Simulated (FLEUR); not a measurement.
# IrRu (P-6m2) in FLEUR: a series of runs, part 2 of 2

FLEUR MaX-R8.1 (later development tree). The steps go on from the part before.

## Step 3: Equation of state, SCAN, 13.09 Å³/atom (volume scaled by 0.94)

Changes to inp.xml since step 2:

```diff
@@ -6,3 +6,3 @@
    <calculationSetup>
-      <cutoffs Kmax="4.28" Gmax="13.3" GmaxXC="13.3" numbands="0"/>
+      <cutoffs Kmax="4.41" Gmax="13.7" GmaxXC="13.7" numbands="0"/>
       <scfLoop itmax="80" minDistance="0.0001" maxIterBroyd="30" imix="Anderson" alpha="0.05" precondParam="0.0" spinf="2.0" sdNocoIR="T"/>
@@ -27,3 +27,3 @@
       <xi:include xmlns:xi="http://www.w3.org/2001/XInclude" href="sym.xml"> </xi:include>
-      <bulkLattice scale="1.0">
+      <bulkLattice scale="0.9795861087">
          <bravaisMatrix>
@@ -37,3 +37,3 @@
       <species name="Iridium (Ir)" element="Ir" atomicNumber="77">
-         <mtSphere radius="2.4" gridPoints="793" logIncrement="0.017"/>
+         <mtSphere radius="2.33" gridPoints="793" logIncrement="0.017"/>
          <atomicCutoffs lmax="10" lnonsphr="10"/>
@@ -55,3 +55,3 @@
       <species name="Ruthenium (Ru)" element="Ru" atomicNumber="44">
-         <mtSphere radius="2.29" gridPoints="757" logIncrement="0.017"/>
+         <mtSphere radius="2.22" gridPoints="757" logIncrement="0.017"/>
          <atomicCutoffs lmax="9" lnonsphr="9"/>
```

Potentials or basis: all-electron, FLAPW.

On the command line:

```bash
inpgen -f crystal.txt -profile fastHighL
# inp.xml edited to the form shown
fleur_MPI
```

The log of the run:

```text
Welcome to FLEUR        (www.flapw.de)
      MaX-Release 8.1          (www.max-centre.eu)
 func_ids         267         263         267         263
 MetaGGA potential functional detected - V_tau will be computed
 Auxiliary Potential for radial basis: exchange=         117  correlation=         130
The functional 'SCAN exchange of Sun, Ruzsinszky, and Perdew' is an exchange functional, it belongs to the 'MGGA' family and is defined in the reference(s):
[1] J. Sun, A. Ruzsinszky, and J. P. Perdew.,  Phys. Rev. Lett. 115, 036402 (2015)
The functional 'SCAN correlation of Sun, Ruzsinszky, and Perdew' is a correlation functional, it belongs to the 'MGGA' family and is defined in the reference(s):
[1] J. Sun, A. Ruzsinszky, and J. P. Perdew.,  Phys. Rev. Lett. 115, 036402 (2015)
 Using same functional for VXC and EXC

 ========== k-point set info ==========
 Selected k-point list: default-1
 k-point list type: mesh
 11 x 11 x 6
 Number of k points: 64

 ------------Calculation Setup---------------------------
 Number of MPI-tasks      :            1
 Number of PE/node        :            1
 Number of OMP-threads    :            1
 Most efficient MPI parallelization for:
           1           2           4           8          16          32          64
 Additional eigenvalue parallelization possible
 Number of basis functions:          367
 Approximate size of matrices (H+S) per k-point:         0.004 GB
 --------------------------------------------------------
The functional 'Hammer, Hansen, and Norskov' is an exchange functional, it belongs to the 'GGA' family and is defined in the reference(s):
[... 6 lines left out ...]
 Reset of history
 Reset of history
 Iteration:     1   Distance:      58.59424216 me/bohr^3
The functional 'Hammer, Hansen, and Norskov' is an exchange functional, it belongs to the 'GGA' family and is defined in the reference(s):
[1] B. Hammer, L. B. Hansen, and J. K. Nørskov.,  Phys. Rev. B 59, 7413 (1999)
The functional 'Perdew, Burke & Ernzerhof' is a correlation functional, it belongs to the 'GGA' family and is defined in the reference(s):
[1] J. P. Perdew, K. Burke, and M. Ernzerhof.,  Phys. Rev. Lett. 77, 3865 (1996)
[2] J. P. Perdew, K. Burke, and M. Ernzerhof.,  Phys. Rev. Lett. 78, 1396 (1997)
 Using same functional for VXC and EXC
 Iteration:     2   Distance:      54.82518824 me/bohr^3
The functional 'Hammer, Hansen, and Norskov' is an exchange functional, it belongs to the 'GGA' family and is defined in the reference(s):
[1] B. Hammer, L. B. Hansen, and J. K. Nørskov.,  Phys. Rev. B 59, 7413 (1999)
The functional 'Perdew, Burke & Ernzerhof' is a correlation functional, it belongs to the 'GGA' family and is defined in the reference(s):
[1] J. P. Perdew, K. Burke, and M. Ernzerhof.,  Phys. Rev. Lett. 77, 3865 (1996)
[2] J. P. Perdew, K. Burke, and M. Ernzerhof.,  Phys. Rev. Lett. 78, 1396 (1997)
 Using same functional for VXC and EXC
 Iteration:     3   Distance:      51.46817506 me/bohr^3
The functional 'Hammer, Hansen, and Norskov' is an exchange functional, it belongs to the 'GGA' family and is defined in the reference(s):
[1] B. Hammer, L. B. Hansen, and J. K. Nørskov.,  Phys. Rev. B 59, 7413 (1999)
The functional 'Perdew, Burke & Ernzerhof' is a correlation functional, it belongs to the 'GGA' family and is defined in the reference(s):
[1] J. P. Perdew, K. Burke, and M. Ernzerhof.,  Phys. Rev. Lett. 77, 3865 (1996)
[2] J. P. Perdew, K. Burke, and M. Ernzerhof.,  Phys. Rev. Lett. 78, 1396 (1997)
 Using same functional for VXC and EXC
 Iteration:     4   Distance:      33.82081165 me/bohr^3
The functional 'Hammer, Hansen, and Norskov' is an exchange functional, it belongs to the 'GGA' family and is defined in the reference(s):
[1] B. Hammer, L. B. Hansen, and J. K. Nørskov.,  Phys. Rev. B 59, 7413 (1999)
The functional 'Perdew, Burke & Ernzerhof' is a correlation functional, it belongs to the 'GGA' family and is defined in the reference(s):
[1] J. P. Perdew, K. Burke, and M. Ernzerhof.,  Phys. Rev. Lett. 77, 3865 (1996)
[2] J. P. Perdew, K. Burke, and M. Ernzerhof.,  Phys. Rev. Lett. 78, 1396 (1997)
 Using same functional for VXC and EXC
 Iteration:     5   Distance:      25.16325180 me/bohr^3
The functional 'Hammer, Hansen, and Norskov' is an exchange functional, it belongs to the 'GGA' family and is defined in the reference(s):
[... 81 lines left out ...]
 Using same functional for VXC and EXC
 Iteration:    17   Distance:       0.00035702 me/bohr^3
The functional 'Hammer, Hansen, and Norskov' is an exchange functional, it belongs to the 'GGA' family and is defined in the reference(s):
[1] B. Hammer, L. B. Hansen, and J. K. Nørskov.,  Phys. Rev. B 59, 7413 (1999)
The functional 'Perdew, Burke & Ernzerhof' is a correlation functional, it belongs to the 'GGA' family and is defined in the reference(s):
[1] J. P. Perdew, K. Burke, and M. Ernzerhof.,  Phys. Rev. Lett. 77, 3865 (1996)
[2] J. P. Perdew, K. Burke, and M. Ernzerhof.,  Phys. Rev. Lett. 78, 1396 (1997)
 Using same functional for VXC and EXC
 Iteration:    18   Distance:       0.00058721 me/bohr^3
The functional 'Hammer, Hansen, and Norskov' is an exchange functional, it belongs to the 'GGA' family and is defined in the reference(s):
[1] B. Hammer, L. B. Hansen, and J. K. Nørskov.,  Phys. Rev. B 59, 7413 (1999)
The functional 'Perdew, Burke & Ernzerhof' is a correlation functional, it belongs to the 'GGA' family and is defined in the reference(s):
[1] J. P. Perdew, K. Burke, and M. Ernzerhof.,  Phys. Rev. Lett. 77, 3865 (1996)
[2] J. P. Perdew, K. Burke, and M. Ernzerhof.,  Phys. Rev. Lett. 78, 1396 (1997)
 Using same functional for VXC and EXC
 Iteration:    19   Distance:       0.00011657 me/bohr^3
The functional 'Hammer, Hansen, and Norskov' is an exchange functional, it belongs to the 'GGA' family and is defined in the reference(s):
[1] B. Hammer, L. B. Hansen, and J. K. Nørskov.,  Phys. Rev. B 59, 7413 (1999)
The functional 'Perdew, Burke & Ernzerhof' is a correlation functional, it belongs to the 'GGA' family and is defined in the reference(s):
[1] J. P. Perdew, K. Burke, and M. Ernzerhof.,  Phys. Rev. Lett. 77, 3865 (1996)
[2] J. P. Perdew, K. Burke, and M. Ernzerhof.,  Phys. Rev. Lett. 78, 1396 (1997)
 Using same functional for VXC and EXC
 Iteration:    20   Distance:       0.00002064 me/bohr^3

 ********************************************************************
 Run finished successfully
 Stop message:
   all done
 ********************************************************************
```

Run time: 93 s. Hardware: 1 thread of Arm Neoverse V2, shared host; peak memory 0.11 GiB.

What came out:

```yaml
Free_energy: -609256.4473 eV
Band_gap_on_the_k_mesh: none (metal or under the smearing width)
Valence_electrons_inside_the_program's_atomic_spheres: Ir 28.96; Ru 13.82 (radii Ir 2.33, Ru 2.22 bohr)
```

Caveat: the meta-GGA is that of a development version, with a GGA for the radial functions and cores and without core tails.

## Step 4: Equation of state, SCAN, 13.37 Å³/atom (volume scaled by 0.96)

Changes to inp.xml since step 3:

```diff
@@ -27,3 +27,3 @@
       <xi:include xmlns:xi="http://www.w3.org/2001/XInclude" href="sym.xml"> </xi:include>
-      <bulkLattice scale="0.9795861087">
+      <bulkLattice scale="0.9864848297">
          <bravaisMatrix>
```

On the command line:

```bash
inpgen -f crystal.txt -profile fastHighL
# inp.xml edited to the form shown
fleur_MPI
```

Run time: 95 s. Hardware: 1 thread of Arm Neoverse V2, shared host; peak memory 0.11 GiB.

Results (log left out):

```
Free energy                                           : -609256.4872 eV
Band gap on the k mesh                                : none (metal or under the smearing width)
Valence electrons inside the program's atomic spheres : Ir 28.91; Ru 13.78 (radii Ir 2.33, Ru 2.22 bohr)
```

Caveat: the meta-GGA is that of a development version, with a GGA for the radial functions and cores and without core tails.

## Step 5: Equation of state, SCAN, 13.92 Å³/atom

Changes to inp.xml since step 4:

```diff
@@ -27,3 +27,3 @@
       <xi:include xmlns:xi="http://www.w3.org/2001/XInclude" href="sym.xml"> </xi:include>
-      <bulkLattice scale="0.9864848297">
+      <bulkLattice scale="1.0000000000">
          <bravaisMatrix>
```

On the command line:

```bash
inpgen -f crystal.txt -profile fastHighL
# inp.xml edited to the form shown
fleur_MPI
```

It took 1.7 min on 1 thread of Arm Neoverse V2, shared host; peak memory 0.11 GiB.

It converged, with:

```yaml
Free_energy: -609256.4804 eV
Band_gap_on_the_k_mesh: none (metal or under the smearing width)
Valence_electrons_inside_the_program's_atomic_spheres: Ir 28.83; Ru 13.71 (radii Ir 2.33, Ru 2.22 bohr)
```

Caveat: the meta-GGA is that of a development version, with a GGA for the radial functions and cores and without core tails.

## Step 6: Equation of state, SCAN, 14.48 Å³/atom (volume scaled by 1.04)

Changes to inp.xml since step 5:

```diff
@@ -27,3 +27,3 @@
       <xi:include xmlns:xi="http://www.w3.org/2001/XInclude" href="sym.xml"> </xi:include>
-      <bulkLattice scale="1.0000000000">
+      <bulkLattice scale="1.0131594038">
          <bravaisMatrix>
```

Potentials or basis: all-electron, FLAPW.

On the command line:

```bash
inpgen -f crystal.txt -profile fastHighL
# inp.xml edited to the form shown
fleur_MPI
```

Run time: 1.8 min. Hardware: 1 thread of Arm Neoverse V2, shared host; peak memory 0.11 GiB.

It converged, with:

- Free energy: -609256.3782 eV
- Band gap on the k mesh: none (metal or under the smearing width)
- Valence electrons inside the program's atomic spheres: Ir 28.77; Ru 13.66 (radii Ir 2.33, Ru 2.22 bohr)

Caveat: the meta-GGA is that of a development version, with a GGA for the radial functions and cores and without core tails.

## Step 7: Equation of state, SCAN, 14.76 Å³/atom (volume scaled by 1.06)

Changes to inp.xml since step 6:

```diff
@@ -27,3 +27,3 @@
       <xi:include xmlns:xi="http://www.w3.org/2001/XInclude" href="sym.xml"> </xi:include>
-      <bulkLattice scale="1.0131594038">
+      <bulkLattice scale="1.0196128224">
          <bravaisMatrix>
```

On the command line:

```bash
inpgen -f crystal.txt -profile fastHighL
# inp.xml edited to the form shown
fleur_MPI
```

It took 2 min on 1 thread of Arm Neoverse V2, shared host; peak memory 0.11 GiB.

It converged, with:

```yaml
Free_energy: -609256.2982 eV
Band_gap_on_the_k_mesh: none (metal or under the smearing width)
Valence_electrons_inside_the_program's_atomic_spheres: Ir 28.74; Ru 13.64 (radii Ir 2.33, Ru 2.22 bohr)
```

Caveat: the meta-GGA is that of a development version, with a GGA for the radial functions and cores and without core tails.

## Step 8: Equation of state, SCAN

No new run: the results of the series are fitted here.

What came out:

```yaml
Equilibrium_volume: 13.60 Å³/atom
Bulk_modulus_at_fixed_shape_and_positions: 382 GPa
```

Energy against volume, from the lowest point:
```
volume (Å³/atom)  energy (meV/atom)
          13.089              19.99
          13.367               0.00
          13.924               3.44
          14.481              54.54
          14.759              94.52
```

Caveat: the meta-GGA is that of a development version, with a GGA for the radial functions and cores and without core tails; the cell was scaled at fixed shape and fractional positions, which overstates the stiffness of a crystal with free parameters, most of all of layers and chains. Spin-orbit coupling is left out, which matters for the levels of Ir.
